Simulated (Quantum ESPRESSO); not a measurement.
TaF3: zone-centre phonons under several settings

```
Ta F
1.0
     3.90120    0.00000    0.00000
     0.00000    3.90120    0.00000
     0.00000    0.00000    3.90120
Ta F
1 3
Direct
  0.00000 0.00000 0.00000
  0.00000 0.00000 0.50000
  0.00000 0.50000 0.00000
  0.50000 0.00000 0.00000
```

All runs used Quantum ESPRESSO 7.5; no spin polarisation; cutoff 762 eV.

```tsv
level	potentials	k mesh (s: shifted)	geometry	occupations	volume (Å³/atom)	pressure (GPa)	lowest optical mode without the field (cm⁻¹)	highest optical mode without the field (cm⁻¹)
LDA	GBRV 1.5 LDA	7 × 7 × 7	relaxed cell	cold, width 0.2 eV	?	0.0	?	?
AM05	GBRV 1.5 PBE	6 × 6 × 6s	given cell, atoms relaxed	cold, width 0.136 eV	14.84	21.6	221	755
```

What stands in the row left open?

Volume 16.40 Å³/atom; lowest optical mode without the field 233 cm⁻¹; highest optical mode without the field 588 cm⁻¹.

Caveats: the mesh is thin for the phonons of a metal; the potentials were made for another functional, which shifts forces and pressure (some runs); the cell is more than 3 GPa from zero pressure, which shifts response properties (some runs).

For the row left open. Caveat: the mesh is thin for the phonons of a metal.

Wall-clock times: LDA phonon run, 15 min on one thread of Arm Neoverse V2; AM05 phonon run, 51 min on one thread of Intel Xeon at 2.5 GHz (Skylake/Cascade Lake). This isn't a like-for-like benchmark. The hosts were shared with other jobs.
